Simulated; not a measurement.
## EuZn, one cell by several methods

```yaml
crystal:
  lattice:
    - [3.74120, 0.00000, 0.00000]
    - [0.00000, 3.74120, 0.00000]
    - [0.00000, 0.00000, 3.74120]
  atoms:
    - { symbol: Eu, position: [0.00000, 0.00000, 0.00000] }
    - { symbol: Zn, position: [0.50000, 0.50000, 0.50000] }
```

Atom numbers follow the list: Eu1, Zn2.

Conventional cell: a = 3.741 Å, b = 3.741 Å, c = 3.741 Å, α = 90.00°, β = 90.00°, γ = 90.00°. Eu (atom 1) is surrounded by 8 Zn at 3.24 Å. Zn (atom 2) is surrounded by 8 Eu at 3.24 Å.

The cell is the one relaxed in the Materials Project (mp-1261), not relaxed further here; entries there can be hypothetical.

Where the f shell is localised, expect the real compound to differ from this run without U.

The magnetic state is the one reached from the start moments; no search over orders was made, so it needn't be the ground state.

No spin–orbit coupling, which matters for the heavy atoms here.

All numbers are computed: DFT, PBE, PAW with the program's default frozen-core files, scalar-relativistic; DFT, PBE, all-electron PAW with datasets made for the crystal, scalar-relativistic; DFT, PBE, all-electron LAPW, scalar-relativistic.

For PAW: a Γ-centred 10×10×10 k mesh, Fermi–Dirac smearing of 0.03 eV, cutoff 420 eV, spin-polarised from start moments Eu1 7 μB. The crystal-made all-electron datasets (AE datasets) take a cutoff of 280 eV at this cell. LAPW targets a basis error of 0.5 meV/atom. The runs share mesh, smearing and spin set-up. Plane-wave (PAW) pressures include the program's estimate of the Pulay term.

Stress and pressure are positive in compression.

Levels count from the Fermi level.

```
                              quantity     PAW  AE datasets    LAPW
                        pressure (GPa)    0.15         0.22    0.22
               moment of the cell (μB)   6.993        6.993   6.993
highest filled spin-up level at X (eV)  -0.248       -0.250  -0.250
  lowest empty spin-up level at X (eV)   0.811        0.821   0.821
highest filled spin-up level at M (eV)  -0.242       -0.244  -0.244
  lowest empty spin-up level at M (eV)   0.422        0.429   0.429
```

PAW's pressure differs from the LAPW value by -0.07 GPa. Datasets made for the crystal and LAPW share parts of one code, so their agreement isn't an independent check.

Cost: 3 timed runs behind this (inputs of 2 atoms) took 17 to 38 s of wall time each, on one thread (processor not recorded). The program was a development build.
